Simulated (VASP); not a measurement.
# Assorted systems: deformation potentials

PBE, deformation potentials by finite strains, VASP 6.6.1. Step (strain; for the hydrostatic kind the relative change of volume): 0.005; Strains: hydrostatic, tetragonal. Cutoff, mesh and other numerical settings are chosen for each system.

| System | Space group | k mesh | Gap deformation potential per relative change of volume (eV) | The same for the direct gap at Gamma per relative change of volume (eV) | Valence deformation potential b (eV) |
|---|---|---|---|---|---|
| C | Fd-3m | 14 × 14 × 14 | -2.18 | -2.75 | -5.00 |
| MgO | Fm-3m | 12 × 12 × 12 | -9.45 | -9.45 | 0.76 |
| CaF₂ | Fm-3m | 10 × 10 × 10 | -5.81 | -5.99 | -2.23 |
| Si | Fd-3m | 10 × 10 × 10 | 1.67 | -0.44 | -2.33 |
| SiC | F-43m | 12 × 12 × 12 | 0.91 | -11.69 | -2.25 |
| InP | F-43m | 9 × 9 × 9 | ? | ? | ? |
| PbSe | Fm-3m | 9 × 9 × 9 | 2.98 | -6.66 | 2.88 |
| PbTe | Fm-3m | 8 × 8 × 8 | 1.85 | -4.90 | 3.20 |

What does the same calculation give for InP?

## Answer

Gap deformation potential per relative change of volume (eV): -5.46; The same for the direct gap at Gamma per relative change of volume (eV): -5.46; Valence deformation potential b (eV): -1.52.

Limits: Shifts of single edges take the deepest core levels as the reference, which a strain moves a little too; spin-orbit coupling is left out, which matters most with heavy elements; noted for C, Si: edges are followed at points of the search mesh, which may miss the true minimum.

## Input for Si (Fd-3m)

INCAR.step1:
```
PREC = Accurate
ENCUT = 320
EDIFF = 1E-8
LREAL = False
LASPH = True
LWAVE = False
LCHARG = False
ALGO = Normal
NELM = 100
ISMEAR = 0
SIGMA = 0.01
EFERMI = MIDGAP
GGA = PE
IBRION = 2
ISIF = 3
NSW = 60
EDIFFG = -0.001
```

INCAR.step2, as INCAR.step1 but for:
```
- IBRION = 2
- ISIF = 3
- NSW = 60
- EDIFFG = -0.001
+ ISYM = 0
+ NBANDS = 12
```

INCAR.step3, as INCAR.step2 but for:
```
- ENCUT = 320
- ISYM = 0
+ ENCUT = 390
+ ICORELEVEL = 1
```

KPOINTS.step1:
```
k-points
0
Gamma
  10 10 10
```

KPOINTS.step3:
```
Automatic mesh
0
Gamma
  10 10 10
  0 0 0
```

KPOINTS_OPT:
```
Gamma, valence top, conduction bottom
5
Reciprocal
 0.0000000000  0.0000000000  0.0000000000 1
 0.0000000000  0.0000000000  0.0000000000 1
 0.4000000000  0.4000000000  0.0000000000 1
 0.0000000000  0.4000000000  0.4000000000 1
 0.4000000000  0.0000000000  0.4000000000 1
```

POSCAR.step1:
```
Si
1.0
    0.0000000000      2.7218511865      2.7218511865
    2.7218511865      0.0000000000      2.7218511865
    2.7218511865      2.7218511865      0.0000000000
Si
2
Direct
    0.5000000000      0.5000000000      0.5000000000
    0.7500000000      0.7500000000      0.7500000000
```

POSCAR.step2:
```
Si
 1.0000000000000000
     0.0000000000000000    2.7333846027076958    2.7333846027076958
     2.7333846027076958    0.0000000000000000    2.7333846027076958
     2.7333846027076958    2.7333846027076958   -0.0000000000000000
 Si
   2
Direct
  0.5000000000000000  0.5000000000000000  0.5000000000000000
  0.7500000000000000  0.7500000000000000  0.7500000000000000
```

POSCAR.step3:
```
Si
 1.0000000000000000
     0.0000000000000000    2.7288327559624723    2.7288327559624723
     2.7288327559624723    0.0000000000000000    2.7288327559624723
     2.7288327559624723    2.7288327559624723   -0.0000000000000000
 Si
   2
Direct
  0.4999999999999999  0.4999999999999999  0.5000000000000002
  0.7499999999999998  0.7499999999999998  0.7500000000000004
```

POSCAR.step4:
```
Si
 1.0000000000000000
     0.0000000000000000    2.7379440421896843    2.7379440421896843
     2.7379440421896843    0.0000000000000000    2.7379440421896843
     2.7379440421896843    2.7379440421896843   -0.0000000000000000
 Si
   2
Direct
  0.5000000000000000  0.5000000000000000  0.5000000000000000
  0.7500000000000000  0.7500000000000000  0.7500000000000000
```

POSCAR.step5:
```
Si
 1.0000000000000000
     0.0000000000000000    2.7379402437122087    2.7242733206986700
     2.7379402437122087    0.0000000000000000    2.7242733206986700
     2.7379402437122087    2.7379402437122087    0.0000000000000000
 Si
   2
Direct
  0.5000000000000000  0.5000000000000000  0.5000000000000000
  0.7500000000000001  0.7500000000000001  0.7499999999999998
```

POSCAR.step6:
```
Si
 1.0000000000000000
     0.0000000000000000    2.7288289617031829    2.7424958847167216
     2.7288289617031829    0.0000000000000000    2.7424958847167216
     2.7288289617031829    2.7288289617031829    0.0000000000000000
 Si
   2
Direct
  0.5000000000000001  0.4999999999999999  0.5000000000000001
  0.7500000000000002  0.7499999999999999  0.7499999999999999
```

Commands (each step's output is kept before the next begins):
```
cat potpaw_PBE.64/Si/POTCAR > POTCAR
cp INCAR.step1 INCAR
cp KPOINTS.step1 KPOINTS
cp POSCAR.step1 POSCAR
mpirun -np 2 vasp_std > vasp.out
cp CONTCAR POSCAR
cp INCAR.step2 INCAR
cp POSCAR.step2 POSCAR
mpirun -np 2 vasp_std > vasp.out
cp INCAR.step3 INCAR
cp KPOINTS.step3 KPOINTS
cp POSCAR.step3 POSCAR
mpirun -np 2 vasp_std > vasp.out
cp POSCAR.step4 POSCAR
mpirun -np 2 vasp_std > vasp.out
cp POSCAR.step5 POSCAR
mpirun -np 2 vasp_std > vasp.out
cp POSCAR.step6 POSCAR
mpirun -np 2 vasp_std > vasp.out
```

Cost: 8 timed runs behind this (inputs of 2 to 3 atoms) took 1.7 to 5.1 min of wall time each (median 2.6 min), on 2 MPI ranks of various AMD EPYC and Intel Xeon processors. The hosts were shared with other jobs, which can slow a run.
